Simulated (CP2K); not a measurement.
**Au: equation of state with LDA**

Au:

```
Au
1.0
     2.87047    0.00000    0.00000
    -0.95682    2.70631    0.00000
    -0.95682   -1.35315    2.34373
Au
1
Direct
  0.00000 0.00000 0.00000
```

This isn't the form of Au at room conditions, which is fcc.

* Program: CP2K 2026.2
* Task: equation of state
* Functional: LDA
* Potentials or basis: GTH_POTENTIALS Au GTH-PADE-q11; TZVP-MOLOPT-PBE-GTH basis
* Density cutoff: 6803 eV
* k mesh: 11 × 11 × 11
* Occupations: fermi-dirac, width 0.05 eV
* Spin: no spin polarisation
* SCF solver: diagonalisation with k points
* Quickstep method: GPW
* EPS_DEFAULT: 1.0E-10
* EPS_SCF: 1.0E-6
* MAX_SCF: 100
* SCF_GUESS: ATOMIC
* k points reduced by the point group: yes
* Mesh centred on Gamma: yes
* CHOLESKY: OFF
* EPS_EIGVAL: 1.0E-7
* MIXING METHOD: BROYDEN_MIXING
* MIXING ALPHA: 0.4
* NBUFFER: 8
* NGRIDS: 5
* Basis sets: Au TZVP-MOLOPT-PBE-GTH-q11
* Potentials: Au GTH-PADE-q11 of GTH_POTENTIALS
* ADDED_MOS: [11]
* REL_CUTOFF (Ry): 60 Ry
* MIXING BETA (1/bohr): 1.5 1/bohr
* CUTOFF of the grids: 500 Ry

```yaml
Equilibrium_volume: "17.15 Å³/atom (rough: see the caveat)"
Bulk_modulus: 177 GPa (rough)
```

Energy against volume, from the lowest point:
| volume (Å³/atom) | energy (meV/atom) |
| --- | --- |
| 17.115 | 0.00 |
| 17.479 | 3.40 |
| 17.843 | 14.35 |
| 18.207 | 31.84 |
| 18.571 | 54.99 |
| 18.935 | 83.06 |
| 19.299 | 115.37 |

All runs of the series together: 18 min on 1 thread of Arm Neoverse N1, on a shared host.

Caveat: the minimum lies near or beyond the end of the volumes run; with these potentials and basis sets, volumes of gold and of layered tellurides can stand 1.5 % and more from those of plane-wave programs; the basis of atomic orbitals isn't converged, which shifts pressures, moduli and gaps. Spin-orbit coupling is left out, which matters for the levels of Au.
